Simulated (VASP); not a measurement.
# YbB6 in VASP: the effect of strain

YbB6:

```
Yb B
1.0
     4.14440    0.00000    0.00000
     0.00000    4.14440    0.00000
     0.00000    0.00000    3.97862
Yb B
1 6
Direct
  0.00000 0.00000 0.00000
  0.50000 0.50000 0.79300
  0.50000 0.50000 0.20700
  0.50000 0.79300 0.50000
  0.79300 0.50000 0.50000
  0.50000 0.20700 0.50000
  0.20700 0.50000 0.50000
```

The cell isn't the ideal one: strain = -0.04.

Alike in all runs:

- Program: VASP 6.6.1
- Task: relaxation of the atoms
- Functional: PBE
- Potentials or basis: VASP PAW PBE potentials, release 64 (Yb, B)
- Cutoff: 520 eV
- k mesh: 5 × 5 × 5
- Occupations: fermi-dirac, width 0.05 eV
- Spin: collinear spin, ferromagnetic start
- Starting moments: [1.0, 0.0, 0.0, 0.0, 0.0, 0.0, 0.0] μB
- Strain kind: uniaxial_z
- Further INCAR settings: ALGO = Normal; EDIFF = 1e-06; IBRION = 2; EDIFFG = -0.02; NSW = 40

Each run relaxes the cell or the atoms first.

```csv
strain,gap on the mesh (eV),pressure (GPa)
-0.04,0.18,4.5
-0.02,0.18,0.6
-0.01,0.19,-1.3
0,0.19,-2.5
0.01,?,?
0.02,0.17,-4.6
0.04,0.16,-7.6
```

What does the run with strain 0.01 give?

gap on the mesh 0.18 eV; pressure -3.3 GPa.

Worked out: A parabola through the other rows of the gap on the mesh, of slope -0.46 eV per unit of strain there, gives 0.18 eV, against the run's 0.18. A parabola through the other rows of the pressure, of slope -134 GPa per unit of strain there, gives -3.9 GPa, against the run's -3.3.

Caveats: spin-orbit coupling is left out, which moves the levels of the heavy elements; an odd mesh through Γ misses points on the zone boundary, where band edges often lie; without U or exact exchange the f levels are misplaced, which can shift volumes.

Timing: 7 timed runs behind this (PBE relaxation; inputs of 7 atoms) needed 3.7 to 16 min of wall time each (median 7.8 min), on one MPI rank of Intel Xeon Platinum 8259CL (Skylake/Cascade Lake). Launch command: `mpirun -np 1 vasp_std > vasp.out`. The hosts were shared with other jobs, which can slow a run.
